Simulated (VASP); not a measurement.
SrCd2P2 (database structure): one PBE single-point calculation in two programs

```cif
data_structure
_symmetry_space_group_name_H-M 'P 1'
_symmetry_Int_Tables_number 1
_cell_length_a 4.3563
_cell_length_b 4.3563
_cell_length_c 7.3000
_cell_angle_alpha 90.000
_cell_angle_beta 90.000
_cell_angle_gamma 120.000
_cell_volume 119.97
loop_
_atom_site_label
_atom_site_type_symbol
_atom_site_fract_x
_atom_site_fract_y
_atom_site_fract_z
_atom_site_occupancy
Sr1 Sr 0.00000 0.00000 0.00000 1
Cd1 Cd 0.33333 0.66667 0.63484 1
Cd2 Cd 0.66667 0.33333 0.36516 1
P1 P 0.66667 0.33333 0.74559 1
P2 P 0.33333 0.66667 0.25441 1
```

Each program uses its own PAW datasets. VASP's cell holds 44 valence electrons and the unnamed code's 60. The unnamed code's stress includes a Pulay correction; VASP's doesn't.

Cutoffs: 520 eV in VASP, 420 eV in the unnamed code. k meshes: 12×12×4 and 12×12×4.

```
                                VASP    unnamed
gap between bands v and c    0.76 eV    0.76 eV
         least direct gap    0.76 eV    0.76 eV
                 pressure    1.1 GPa    0.9 GPa
            largest force  0.12 eV/Å  0.10 eV/Å
```

Band v is the last that the valence electrons fill when counted band by band, and c is the next. Levels in eV from the top of v, the unnamed code:

```json
{"point": "Γ", "v−1": "0.00", "v": "0.00", "c": "0.76", "c+1": "0.97"}
{"point": "M", "v−1": "-1.88", "v": "-1.26", "c": "1.26", "c+1": "2.74"}
{"point": "K", "v−1": "-1.95", "v": "-1.70", "c": "3.07", "c+1": "3.07"}
{"point": "A", "v−1": "-0.59", "v": "-0.59", "c": "0.94", "c+1": "1.82"}
{"point": "L", "v−1": "-0.94", "v": "-0.86", "c": "1.52", "c+1": "2.09"}
{"point": "H", "v−1": "-1.56", "v": "-1.56", "c": "2.38", "c+1": "2.38"}
```

VASP:

```tsv
point	v−1	v	c	c+1
Γ	0.00	0.00	0.76	0.97
M	-1.89	-1.28	1.25	2.74
K	-1.96	-1.71	3.06	3.06
A	-0.60	-0.60	0.93	1.83
L	-0.94	-0.87	1.50	2.08
H	-1.57	-1.57	2.37	2.37
```

Forces (eV/Å), VASP:

```json
{"atom": "Sr", "Fx": "0.000", "Fy": "0.000", "Fz": "0.000"}
{"atom": "Cd", "Fx": "0.000", "Fy": "0.000", "Fz": "0.024"}
{"atom": "Cd", "Fx": "0.000", "Fy": "0.000", "Fz": "-0.024"}
{"atom": "P", "Fx": "0.000", "Fy": "0.000", "Fz": "0.124"}
{"atom": "P", "Fx": "0.000", "Fy": "0.000", "Fz": "-0.124"}
```

unnamed code:

```csv
atom,Fx,Fy,Fz
Sr,0.000,0.000,0.000
Cd,0.000,0.000,0.026
Cd,0.000,0.000,-0.026
P,0.000,0.000,0.105
P,0.000,0.000,-0.105
```

Run time: the PBE single point behind this (5 atoms in its input) needed 2.9 min on one MPI rank of Intel Xeon Platinum 8488C. Command: `mpirun -np 1 vasp_std`. The host was shared, so the time is rough.
